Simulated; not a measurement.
The cell is Al₂HgS₄ (I-4) from a database structure; cell and atoms were relaxed with r2SCAN. The symmetry is I-4 (No. 82, tetragonal); a = 5.580 Å, c = 10.235 Å in the conventional setting, 22.76 Å³ an atom. Around Al lie 4 S at 2.26 Å; around Hg lie 4 S at 2.56 Å; around S lie 2 Al at 2.26 Å and 1 Hg at 2.56 Å.

```xyz
7
Lattice="-2.7901 2.7901 5.1175 2.7901 -2.7901 5.1175 2.7901 2.7901 -5.1175" Properties=species:S:1:pos:R:3 pbc="T T T"
Al    2.7901    0.0000    2.5588
Al    0.0000    0.0000    5.1175
Hg    0.0000    0.0000    0.0000
S     1.3009   -1.2278    3.7335
S     1.4892    4.0179   -1.3840
S     1.5623    1.4892    1.3840
S     1.2278    1.3009    6.5015
```

3 runs of a plane-wave code on this cell differ in the functional (and in the settings that go with it). Levels are in eV from each run's valence top; v1 is the last filled band, c1 the first empty one.

Run A, mean stress 0.0 GPa (compression positive):

| point | v5 | v3 | v1 | c1 | c2 | c3 |
| --- | --- | --- | --- | --- | --- | --- |
| Γ | -1.28 | -0.11 | -0.10 | 3.13 | 4.58 | 5.69 |
| X | -1.18 | -0.46 | -0.06 | 3.67 | 5.70 | 6.04 |
| P | -1.24 | -0.52 | -0.21 | 3.86 | 5.85 | 5.89 |

Run B, mean stress 0.0 GPa (compression positive):

| point | v5 | v3 | v1 | c1 | c2 | c3 |
| --- | --- | --- | --- | --- | --- | --- |
| Γ | -1.23 | -0.13 | -0.12 | 2.49 | 4.00 | 5.08 |
| X | -1.16 | -0.42 | -0.05 | 2.95 | 5.12 | 5.43 |
| P | -1.17 | -0.48 | -0.18 | 3.12 | 5.26 | 5.33 |

Run C, mean stress -2.5 GPa (compression positive):

| point | v5 | v3 | v1 | c1 | c2 | c3 |
| --- | --- | --- | --- | --- | --- | --- |
| Γ | -1.23 | -0.12 | -0.10 | 1.90 | 3.43 | 4.37 |
| X | -1.13 | -0.38 | -0.04 | 2.40 | 4.38 | 4.71 |
| P | -1.15 | -0.44 | -0.17 | 2.60 | 4.54 | 4.58 |

**Question.** Match the runs to LDA, r2SCAN, HSE06.

**Answer.** A is HSE06, B is r2SCAN, C is LDA. In order of the gap: LDA 1.90, r2SCAN 2.49, HSE06 3.13 eV.

No spin polarisation and no zero-point or thermal motion.

Spin-orbit coupling is left out; in compounds of Pb, Bi, Tl or Hg it can lower a gap by up to about 1 eV, split its edges or invert the bands.

The program warns that its thresholds are loose for a hybrid's stress.

The meshes of the hybrids are coarse, so their gaps aren't converged to the digits shown.

Timing: 6 timed runs behind this (inputs of 7 atoms) took 8.1 to 76 s of wall time each (median 20 s), on 2 threads of AMD EPYC 7R13 (Zen 3), plus one NVIDIA H100 GPU for one of the runs. Of these: LDA single point, 8.1 s on 2 threads; r2SCAN single point, 18 s on 2 threads; r2SCAN relaxation, 46 s on 2 threads; HSE06 single point, 76 s on one NVIDIA H100 GPU, with 2 threads. This isn't a like-for-like benchmark. The hosts were shared, and the program was a development build.
